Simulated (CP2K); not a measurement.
Runs of CP2K 2026.2 on Ag. Symmetry: Fm-3m, No. 225, cubic system. Conventional cell: a = 4.085 Å, b = 4.085 Å, c = 4.085 Å, α = 90.00°, β = 90.00°, γ = 90.00°. Around Ag (site symmetry m-3m) lie 12 Ag at 2.89 Å. 

```csv
task,level,potentials or basis,cell,smearing,EXTRAPOLATION,potentials,optimiser,most steps,KEEP_SPACE_GROUP,gap on the mesh (eV),pressure (GPa),relaxed volume (Å³/atom)
relaxation of cell and atoms,revPBE,POTENTIAL_UZH Ag GTH-PBE-q11; TZVP-MOLOPT-PBE-GTH basis,relaxed,fermi-dirac 0.05 eV,USE_PREV_P,Ag GTH-PBE-q11 of POTENTIAL_UZH,BFGS,40,yes,none,0.0,18.20
relaxation of cell and atoms,BLYP,GTH_POTENTIALS Ag GTH-BLYP-q11; TZVP-MOLOPT-PBE-GTH basis,relaxed,fermi-dirac 0.05 eV,USE_PREV_P,Ag GTH-BLYP-q11 of GTH_POTENTIALS,BFGS,40,yes,none,0.0,(a)
band structure,BLYP,GTH_POTENTIALS Ag GTH-BLYP-q11; TZVP-MOLOPT-PBE-GTH basis,as given,fermi-dirac 0.05 eV,-,Ag GTH-BLYP-q11 of GTH_POTENTIALS,-,-,-,none,11.8,-
single point,PBE,POTENTIAL_UZH Ag GTH-PBE-q11; TZVP-MOLOPT-PBE-GTH basis,as given,gaussian 0.012 eV,-,Ag GTH-PBE-q11 of POTENTIAL_UZH,-,-,-,none,4.0,-
```

Alike in all rows: no spin polarisation; k mesh 11 × 11 × 11.

Q: Fill in the values left out.

A: (a) 19.24.

Caveats: the basis of atomic orbitals isn't converged, which shifts pressures, moduli and gaps; the potentials were made for another functional, which shifts forces and pressure (some runs); the run breaks the cell's symmetry a little (some runs); the volume moved by +13 % from the deposited cell, more than functionals usually miss (some runs).

A k mesh can miss the band edges, and the runs leave out spin-orbit coupling on Ag.

A gap of «none» marks a metal or a gap under the smearing width.

Wall-clock times: PBE single point, 2.1 min; BLYP band structure, 2.3 min; revPBE cell relaxation, 9.5 min; BLYP cell relaxation, 10 min. They ran on one thread of Arm Neoverse V2. Launch command of the longest: `OMP_NUM_THREADS=1 cp2k.psmp -i ag_vcrelax.inp -o ag_vcrelax.out`. This isn't a like-for-like benchmark. The hosts were shared, so the times are rough.
